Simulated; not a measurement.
The system is CrB2.

```
Cr B
1.0
     2.97000    0.00000    0.00000
    -1.48500    2.57210    0.00000
     0.00000    0.00000    3.07000
Cr B
1 2
Direct
  0.00000 0.00000 0.00000
  0.66667 0.33333 0.50000
  0.33333 0.66667 0.50000
```

| Quantity | Value |
| --- | --- |
| Program | unnamed code |
| Task | relaxation of cell and atoms |
| Functional | RPBE |
| Dispersion | D4 |
| Potentials or basis | built-in PAW |
| Cutoff | 420 eV (not typed: the program's choice for these potentials) |
| k mesh | 10 × 10 × 9 |
| Occupations | fermi-dirac, width 0.05 eV |
| Spin | collinear spin, ferromagnetic start |
| Starting moments | [3.0, 0.0, 0.0] μB |

At the start: volume 7.82 Å³/atom.

Problem. Where does the relaxation end?

Solution. It ends after 8 steps and the volume is 7.25 Å³/atom (-7.3 %); space group P6/mmm (No. 191, to 0.05 Å); moment 0.86 μB per cell.

The path:
| step | energy change (eV) | largest force (eV/Å) | volume (Å³) |
| --- | --- | --- | --- |
| 1 | 0.0000 | 0.0000 | 23.45 |
| 2 | -0.0769 | 0.0000 | 22.54 |
| 3 | -0.0990 | 0.0000 | 21.74 |
| 4 | -0.0991 | 0.0000 | 21.76 |
| 5 | -0.0992 | 0.0000 | 21.74 |
| 6 | -0.0970 | 0.0000 | 21.74 |
| 7 | -0.0970 | 0.0000 | 21.74 |
| 8 | -0.0970 | 0.0000 | 21.74 |

Final structure:
```
CELL_PARAMETERS angstrom
2.92417 0.00000 0.00000
-1.46208 2.53240 0.00000
0.00000 0.00000 2.93516
ATOMIC_POSITIONS crystal
Cr 0.00000 0.00000 0.00000
B 0.66667 0.33333 0.50000
B 0.33333 0.66667 0.50000
```

Caveat: the plane-wave basis is chosen anew once the cell has moved, so the energies of steps on either side of that aren't comparable; a cell with one magnetic atom can't hold antiferromagnetic order, which such compounds often take; the PAW data sets come from PBE, with cores solved anew for the run's functional, which leaves a small shift of forces and pressure.

Timing: the RPBE+D4 cell relaxation behind this (3 atoms in its input) needed 25 s of wall time on 2 threads of Intel Xeon Platinum 8488C (Sapphire Rapids), with a peak memory of 0.39 GiB. Command: `dft run input.yaml --threads 2 --pin off --max-ram 5632MiB --backend cpu --events-out ev --progress --plain --runs-dir out`. The host was shared, so the time is rough. The program was a development build.
